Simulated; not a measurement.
Al2O3:

```
Al O
1.0
     1.50084    0.86651    5.76671
    -1.50084    0.86651    5.76671
     0.00000   -1.73302    5.76671
Al O
2 3
Direct
  0.30674 0.30674 0.30674
  0.80706 0.80706 0.80706
  0.19349 0.19349 0.19349
  0.41788 0.41788 0.41788
  0.97183 0.97183 0.97183
```

Measurements of this composition are mostly on another form, of space group No. 167.

Base run:

```yaml
Program: an electronic-structure code
Functional: r2SCAN
Potentials_or_basis: built-in PAW
Cutoff: 500 eV
Density_cutoff: 2000 eV
k_mesh: 10 × 10 × 10
Occupations: fixed
Spin: no spin polarisation
```

Its results: band gap on the k mesh 5.09 eV, direct; pressure 0.7 GPa; largest force 0.023 eV/Å.

Task: The run is repeated on the same cell with these changes: functional from r2SCAN to LDA; cutoff from 500 eV to 420 eV; density cutoff from 2000 eV to 1680 eV; level from r2scan to lda. What comes out?

Result: Band gap on the k mesh 4.22 eV, direct; pressure -3.9 GPa; largest force 0.019 eV/Å.

Caveats: the PAW data sets come from PBE, with cores solved anew for the run's functional, which leaves a small shift of forces and pressure.

Not every run made on this cell is shown here.

Wall times with 5 atoms in the input: LDA band structure, 4.3 s; r2SCAN band structure, 7.4 s. They ran on 2 threads of AMD EPYC 7R13 (Zen 3). Launch command: `dft run input.yaml --threads 2 --pin off --max-ram 29491MiB --backend cpu --events-out ev --progress --plain --runs-dir out`. This isn't a like-for-like benchmark. The hosts were shared, and the program was a development build.
